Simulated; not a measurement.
**ScRu: how the free axis answers a strain**

ScRu, Pm-3m, a = 3.167 Å. The structure is a Materials Project entry; whether it is the stable form wasn't checked. The program: PBEsol, PAW, 420 eV, Γ-centred 14×14×14 mesh on 2 atoms, Gaussian smearing 0.10 eV; no spin polarisation. Series: uniaxial strain along a, with b, c and atoms relaxed; x is the strain in per cent. y is the change of c in per cent of 3.167 Å.

| x (%) | y (%) |
| --- | --- |
| -6.0 | ? |
| -4.0 | 1.19 |
| -2.0 | 0.58 |
| 0.0 | 0.00 |
| 2.0 | -0.56 |
| 4.0 | -1.11 |
| 6.0 | -1.66 |

**Question.** Fit y = c1 x + c2 x² to the other rows, say what c1 measures, and predict the missing y.

**Answer.** Least squares on the rows shown. y = −0.2880 x + 0.002067 x². So −c1 = 0.288 is Poisson's ratio for this pair of axes. At x = -6.0 the fit asked for gives 1.80 %. The run gave 1.84 %, so the fit is 0.04 % too low, 1.1 % of the span of the series, against an rms of 0.007 % on the fitted rows. The row lies outside the fitted range. With a term in x³ added, a fit to the same known rows predicts 1.84 %, so most of the miss is curvature that the known rows already hold.

Wall times with 2 atoms in the input, where recorded: PBEsol single point, 3.5 s; PBEsol cell relaxation (6 runs), 24 to 27 s each. They ran on one thread (processor not recorded). Each time covers all that its run computed. The program was a development build.
